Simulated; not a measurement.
Input of a run:

Contents of input.yaml:

```yaml
crystal:
  lattice:
    - [3.982053, 0.0, 0.0]
    - [0.0, 3.982053, 0.0]
    - [0.0, 0.0, 8.788151]
  atoms:
    - { symbol: Ba, position: [-0.009068, 0.004544, 0.277766] }
    - { symbol: Ba, position: [0.012982, -0.007385, 0.729584] }
    - { symbol: Ti, position: [0.502091, 0.499929, 0.503804] }
    - { symbol: O, position: [0.506885, 0.008557, 0.497253] }
    - { symbol: O, position: [0.505896, 0.507612, 0.275633] }
    - { symbol: O, position: [0.494046, 0.502365, 0.725016] }
    - { symbol: O, position: [-0.005915, 0.498129, 0.50171] }
hamiltonian:
  xc: pbe
  pseudopotentials: { kind: paw }
kpoints:
  mp_grid: { grid: [7, 7, 3] }
scf:
  occupations: { method: fermi_dirac, width: 0.05 }
output:
  forces: true
  stress: true
  eigenvalues: true
```

Potentials or basis: built-in PAW.

The run is started by

```bash
$ dft run input.yaml --threads 4 --pin off --max-ram 10240MiB --backend cpu --events-out ev --progress --plain --runs-dir out
```

Estimate the pressure.

-0.8 GPa.

Predict the largest force.

0.779 eV/Å.

Estimate the band gap on the k mesh.

1.94 eV, indirect (least direct gap 2.01 eV).

Stress tensor (GPa, compression positive):
```
-1.18 -0.02 -0.10
-0.02 -1.24  0.45
-0.10  0.45  0.02
```

Caveat: odd divisions of the mesh miss points on the zone boundary, where band edges often lie, so the gap on the mesh can be too wide; the pressure holds a Pulay correction of +0.3 GPa for the finite cutoff; spin-orbit coupling is left out, which moves the levels of the heavy elements. A k mesh can miss the band edges.

Cost: the PBE single point behind this (7 atoms in its input) needed 5.6 s (wall time) on 4 threads of Intel Xeon Platinum 8488C (Sapphire Rapids), with a peak memory of 0.66 GiB. The host was shared with other jobs. The program was a development build.
